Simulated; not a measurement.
LuC2:

```
Lu C
1.0
    -1.78296    1.78296    3.02895
     1.78296   -1.78296    3.02895
     1.78296    1.78296   -3.02895
Lu C
1 2
Cartesian
  0.0000 0.0000 0.0000
  0.0000 0.0000 2.3751
  0.0000 0.0000 3.6828
```

The cell comes from a database or a generator and needn't be the stable form of this composition.

- Program: an electronic-structure code
- Task: relaxation of cell and atoms
- Functional: PBEsol
- Dispersion: D3(BJ)-ATM
- Potentials or basis: built-in PAW
- Cutoff: 420 eV (not typed: the program's choice for these potentials)
- k mesh: 10 × 10 × 10
- Occupations: fermi-dirac, width 0.05 eV
- Spin: no spin polarisation

At the start: volume 12.84 Å³/atom.

**Question.** Where does the relaxation end?

**Answer.** It ends after 8 steps and the volume is 12.05 Å³/atom (-6.2 %); space group I4/mmm (No. 139, to 0.05 Å).

The path:
```csv
step,energy change (eV),largest force (eV/Å),volume (Å³)
1,0.0000,0.0092,38.52
2,-0.0298,0.1703,34.49
3,-0.0621,0.0330,36.35
4,-0.0628,0.0149,36.19
5,-0.0628,0.0014,36.17
6,-0.0594,0.0002,36.17
7,-0.0595,0.0001,36.14
8,-0.0594,0.0001,36.14
```

Final structure:
```
CELL_PARAMETERS angstrom
-1.73936 1.73936 2.98611
1.73936 -1.73936 2.98611
1.73936 1.73936 -2.98611
ATOMIC_POSITIONS crystal
Lu 0.00000 0.00000 0.00000
C 0.39078 0.39078 0.00000
C 0.60922 0.60922 0.00000
```

Caveat: the plane-wave basis is chosen anew once the cell has moved, so the energies of steps on either side of that aren't comparable; the pressure holds a Pulay correction of +0.3 GPa for the finite cutoff; pairwise dispersion overbinds metals, which lowers pressure and volume; the PAW data sets come from PBE, with cores solved anew for the run's functional, which leaves a small shift of forces and pressure.

Cost: the run behind this (3 atoms in its input) took 22 s of wall time on 2 threads of Arm Neoverse V2, with a peak memory of 0.39 GiB. Command: `dft run input.yaml --threads 2 --pin off --max-ram 5632MiB --backend cpu --events-out ev --progress --plain --runs-dir out`. The host was shared with other jobs. The program was a development build.
